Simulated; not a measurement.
# Electric field gradients in Sr4Tl2CO9

The cell is a computed structure from the Materials Project (it need not be an observed phase), taken as it stands.

```cif
data_Sr4Tl2CO9
_symmetry_space_group_name_H-M 'Imm2'
_symmetry_Int_Tables_number 44
_cell_length_a 5.1299
_cell_length_b 19.0862
_cell_length_c 5.0833
_cell_angle_alpha 90.000
_cell_angle_beta 90.000
_cell_angle_gamma 90.000
loop_
_atom_site_label
_atom_site_type_symbol
_atom_site_symmetry_multiplicity
_atom_site_Wyckoff_symbol
_atom_site_fract_x
_atom_site_fract_y
_atom_site_fract_z
Sr1 Sr 4 d 0.5000 0.1113 0.0110
Sr2 Sr 4 d 0.0000 0.1134 0.5255
Tl Tl 4 d 0.0000 0.2526 0.0100
C C 2 a 0.0000 0.0000 0.0217
O8 O 4 d 0.0000 0.1415 0.0161
O10 O 4 d 0.5000 0.2495 0.0076
O12 O 4 d 0.0000 0.6346 0.0094
O14 O 4 c 0.7188 0.5000 0.3925
O16 O 2 a 0.0000 0.0000 0.2772
```

One atom of each set is listed; the run and its k-mesh use a cell of 16 atoms with edges of 10.20, 10.20, 10.20 Å.

The numbers come from a DFT calculation (PBE, plane waves and PAW, scalar-relativistic, 420 eV cutoff, Γ-centred 6×6×6 k-points, Fermi–Dirac smearing 0.02 eV).

V_zz is the principal component of the electric field gradient with the largest magnitude, η = (V_xx − V_yy)/V_zz and C_Q = eQV_zz/h.

87Sr: I = 9/2, Q = 305.0 mb; O-17: I = 5/2, Q = -25.58 mb. Quadrupole moments are those of Pyykkö's year-2017 table.

Problem. Give the quadrupolar parameters of the distinct sites.

Solution. 

```csv
site,atoms,first shell,V_zz (10²¹ V/m²),η,C_Q (MHz)
Sr1,2,7 O at 2.57–2.64 Å,3.43,0.84,25.3
Sr2,2,8 O at 2.51–3.07 Å,-4.07,0.35,-30.0
Tl,2,6 O at 2.12–2.57 Å,-43.2,0.07,–
C,1,3 O at 1.30 Å,2.95,0.05,–
O8,2,"1 Tl at 2.12 Å; also 4 Sr at 2.55–2.64 Å, 1 C at 2.70 Å",10.84,0.03,-6.70
O10,2,"4 Tl at 2.53–2.57 Å, 2 Sr at 2.62–2.64 Å",-7.38,0.05,4.56
O12,2,"1 Tl at 2.15 Å, 4 Sr at 2.57–2.60 Å",10.91,0.02,-6.75
O14,2,1 C at 1.30 Å; also 4 Sr at 2.64–3.07 Å,-11.73,0.93,7.26
O16,1,1 C at 1.30 Å; also 2 Sr at 2.51 Å,11.66,0.96,-7.21
```

At C V_zz stands upright on the plane through its three neighbours (within 1°). At O8 V_zz points along its bond to Tl (within 2°). At O12 V_zz points along its shortest bond, to Tl (within 1°).

Tl, C have no stable isotope with a ground-state quadrupole moment in the table, so no C_Q is given.

The largest force is 0.3 eV/Å, so the atoms aren't at the calculated equilibrium and relaxing them would move these values. Spin–orbit coupling is left out, which by the program's warning shifts gradients at and beside heavy atoms such as Tl by some per cent, and by up to a factor of two. Where η is near 1 the sign of V_zz means little.

The run took 2.8 min of wall time (2.8 min of CPU time) and 0.86 GiB at its peak, on 1 thread of Arm Neoverse V1 (aarch64; 8 cores open to the job, memory cap 2.5 GiB, no GPU), a shared host with a load of 0.3 a core.
